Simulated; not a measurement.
# Hf: pressure against volume, part 2 of 2

Aim: scale the cell of Hf up and down at fixed shape and fractional positions, and get the equilibrium volume and bulk modulus with LAPW, PAW and all-electron datasets made for the crystal.

DFT r²SCAN; a Materials Project cell. «Crystal datasets» are all-electron PAW datasets made for this crystal. Earlier steps stand in the parts before.

## (10) Volume × 1.04, PAW

Contents of input.yaml:

```yaml
crystal:
  lattice:
    - [3.23439451, 0.0, 0.0]
    - [-1.617197255, 2.8010678115, 0.0]
    - [0.0, 0.0, 5.1114313802]
  atoms:
    - { symbol: Hf, position: [0.3333333333, 0.6666666667, 0.25] }
    - { symbol: Hf, position: [0.6666666667, 0.3333333333, 0.75] }
kpoints:
  mp_grid: { grid: [12, 12, 7] }
scf:
  occupations: { method: fermi_dirac, width: 0.05 }
hamiltonian:
  xc: r2scan
  pseudopotentials: { kind: paw }
output:
  forces: true
  stress: true
  eigenvalues: true
  efg: { contact_densities: true }
```

On the command line:

```console
$ dft run input.yaml --threads 1 --pin off --max-ram 2048MiB --backend cpu --events-out ev --progress --plain --runs-dir out
```

Standard output, shortened:

```text
Hf: output.efg is read without spin–orbit coupling, which moves field gradients at and beside such atoms by some per cent and up to a factor of two; PAW files take it under magnetization.noncollinear and magnetization.spin_orbit
[...]
Pseudopotentials: kind: paw
Pseudopotential: Hf, paw, valence charge 26, recommended cutoff 500 eV (meta_gga)
Functional definition: r2SCAN
[...]
Crystal: 2 atoms, lattice volume = 46.308 Å³
Basis set: ecut = 500 eV, 1141 PW (Γ), exchange–correlation on 96×96×160 points (64 copies of the dense FFT grid, shifted against one another)
Bands: 32, of which v1, the nominal top of the filled ones, is band 26 counted from 1 (25 counted from 0)
Symmetry: 24 space group operations
Space group: P63/mmc (ITA 194), of the structure as read, at distance tolerance 3.6e-5 Å
k-points: 76 of 1008
[...]
SCF converged after 7 iterations
Free energy (F): -31466.110827 eV
[...]
E sigma→0 (E₀):  -31466.105744 eV
Entropy (-TS):   -0.010167 eV (-5.083 meV/atom)
Fermi energy:    19.104192 eV
[...]
--- Forces (eV/Å), atoms counted from 1 ---
  atom   1  Hf     0.00000000     0.00000000     0.00000000
  atom   2  Hf     0.00000000     0.00000000    -0.00000000
[...]
--- Stress (GPa, compression-positive) ---
       -3.610659       0.000000       0.000000
        0.000000      -3.610659       0.000000
        0.000000       0.000000      -3.797638
  P = ⅓ Tr σ = -3.6730 GPa (-36.730 kbar)
--- PAW observables at the nuclei: V_zz in 10²¹ V/m², potentials from the cell's mean, atoms counted from 1 ---
  atom   1  Hf V_zz =    +7.648042   η = 0.0000   by run symmetry: allowed
            electrostatic potential = -14183.668721 V   contact ρ = 7525136.729839 e/Å³
  atom   2  Hf V_zz =    +7.648042   η = 0.0000   by run symmetry: allowed
            electrostatic potential = -14183.668721 V   contact ρ = 7525136.729839 e/Å³
--- Band table (eV; the first three rows and the last of 76) ---
[...]
```

Run time: 16 s. Hardware: 1 thread of Arm Neoverse V1, shared host; peak memory 0.51 GiB.

Result: pressure -3.67 GPa; no gap; Vzz Hf1 7.65 (η = 0.00) (10²¹ V/m²).

## (11) Volume × 1.04, crystal datasets

Changes to input.yaml since step 10:

```diff
@@ -14,3 +14,3 @@
   xc: r2scan
-  pseudopotentials: { kind: paw }
+  pseudopotentials: { kind: all_electron, datasets: crystal }
 output:
```

On the command line:

```console
$ dft run input.yaml --threads 1 --pin off --max-ram 2048MiB --backend cpu --events-out ev --progress --plain --runs-dir out
```

Standard output, shortened:

```text
[...]
band count auto-derived: 35 (N_el = 52.0; filled up to band 26; 32 by the electrons, moments and atoms)
Hf: output.efg is read without spin–orbit coupling, which moves field gradients at and beside such atoms by some per cent and up to a factor of two; PAW files take it under magnetization.noncollinear and magnetization.spin_orbit
[...]
[... 3 set-up lines as earlier in the session ...]
[...]
Crystal: 2 atoms, lattice volume = 46.308 Å³
Basis set: ecut = 400 eV, 845 PW (Γ), exchange–correlation on 90×90×135 points (27 copies of the dense FFT grid, shifted against one another)
Bands: 35, of which v1, the nominal top of the filled ones, is band 26 counted from 1 (25 counted from 0)
[... 1 set-up line as earlier in the session ...]
[...]
Fermi energy:    19.400912 eV
[...]
  The terms above E_closure are by the made datasets' own strengths, without shells solved beside the bands.
--- Forces (eV/Å), atoms counted from 1 ---
  atom   1  Hf     0.00000000     0.00000000    -0.00000000
  atom   2  Hf     0.00000000    -0.00000000     0.00000000
[...]
--- Stress (GPa, compression-positive) ---
       -3.598597       0.000000       0.000000
        0.000000      -3.598597       0.000000
        0.000000       0.000000      -3.787733
  P = ⅓ Tr σ = -3.6616 GPa (-36.616 kbar)
--- PAW observables at the nuclei: V_zz in 10²¹ V/m², potentials from the cell's mean, atoms counted from 1 ---
  atom   1  Hf V_zz =    +7.656864   η = 0.0000   by run symmetry: allowed
            electrostatic potential = -14182.778204 V   contact ρ = 7510350.515842 e/Å³
  atom   2  Hf V_zz =    +7.656864   η = 0.0000   by run symmetry: allowed
            electrostatic potential = -14182.778204 V   contact ρ = 7510350.515842 e/Å³
--- Band table (eV; the first three rows and the last of 76) ---
[...]
```

It took 55 s on 1 thread of Arm Neoverse V1, shared host; peak memory 0.89 GiB.

In short: pressure -3.66 GPa; no gap; Vzz Hf1 7.66 (η = 0.00) (10²¹ V/m²).

## (12) The equation of state

The rows at scale 1 come from earlier runs of the unscaled cell with the same settings.

```
          method  volume (Å³/atom)  F above the lowest (meV/atom)  pressure (GPa)  Vzz Hf1 (10²¹ V/m²)
            LAPW            21.373                           15.9            5.38                    –
            LAPW            21.818                            4.6            2.83                    –
            LAPW            22.264                            0.0            0.48                    –
            LAPW            22.709                            1.7           -1.68                    –
            LAPW            23.154                            9.2           -3.67                    –
             PAW            21.373                           15.9            5.38                10.50
             PAW            21.818                            4.6            2.83                 9.60
             PAW            22.264                            0.0            0.48                 8.81
             PAW            22.709                            1.7           -1.68                 8.18
             PAW            23.154                            9.2           -3.67                 7.65
crystal datasets            21.373                              –            5.38                10.47
crystal datasets            22.264                              –            0.49                 8.81
crystal datasets            23.154                              –           -3.66                 7.66
```

## (13) Summary of results

This closing draws on all 2 parts.

```
                      quantity           value
     equilibrium volume (LAPW)  22.360 Å³/atom
           bulk modulus (LAPW)         111 GPa
its pressure derivative (LAPW)             3.1
      equilibrium volume (PAW)  22.359 Å³/atom
            bulk modulus (PAW)         111 GPa
 its pressure derivative (PAW)             3.1
```

What this shows: A third-order Birch-Murnaghan fit to the LAPW pressures puts zero pressure at 22.36 Å³/atom, +0.4 % from the given cell, with a bulk modulus of 111 GPa. Shape and positions are held, so a fully relaxed modulus can be lower. PAW's volume lies less than 0.01 % and its modulus less than 0.1 % from LAPW's. No thermal or zero-point expansion is included. Spin-orbit coupling is left out, though the cell holds Hf; in elements this heavy it can shift bands and gaps by tenths of an eV.
